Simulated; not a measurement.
The system is BW2.

```
CELL_PARAMETERS angstrom
-2.78400 2.78400 2.37200
2.78400 -2.78400 2.37200
2.78400 2.78400 -2.37200
ATOMIC_POSITIONS crystal
W 0.83080 0.66920 0.50000
W 0.33080 0.83080 0.16160
W 0.16920 0.33080 0.50000
W 0.66920 0.16920 0.83840
B 0.75000 0.75000 0.00000
B 0.25000 0.25000 0.00000
```

Base run:

```yaml
Program: an electronic-structure code
Functional: RPBE
Potentials_or_basis: built-in PAW
Cutoff: "420 eV (not typed: the program's choice for these potentials)"
k_mesh: 5 × 5 × 5
Occupations: fermi-dirac, width 0.05 eV
Spin: no spin polarisation
```

Its results: band gap on the k mesh none (metal or under the smearing width); pressure 8.8 GPa; largest force 0.164 eV/Å.

The run is repeated on the same cell with these changes: functional from RPBE to PBEsol. What comes out?

Band gap on the k mesh none (metal or under the smearing width); pressure -3.4 GPa; largest force 0.156 eV/Å.

PBEsol binds more tightly than RPBE, so the same cell stands under less pressure.

Caveats: spin-orbit coupling is left out, which moves the levels of the heavy elements; the PAW data sets come from PBE, with cores solved anew for the run's functional, which leaves a small shift of forces and pressure.

Wall times with 6 atoms in the input: PBEsol band structure, 12 s; RPBE band structure, 12 s. They ran on 2 threads of Arm Neoverse N1. Each time covers all that its run computed. The hosts were shared, so the times are rough. The program was a development build.
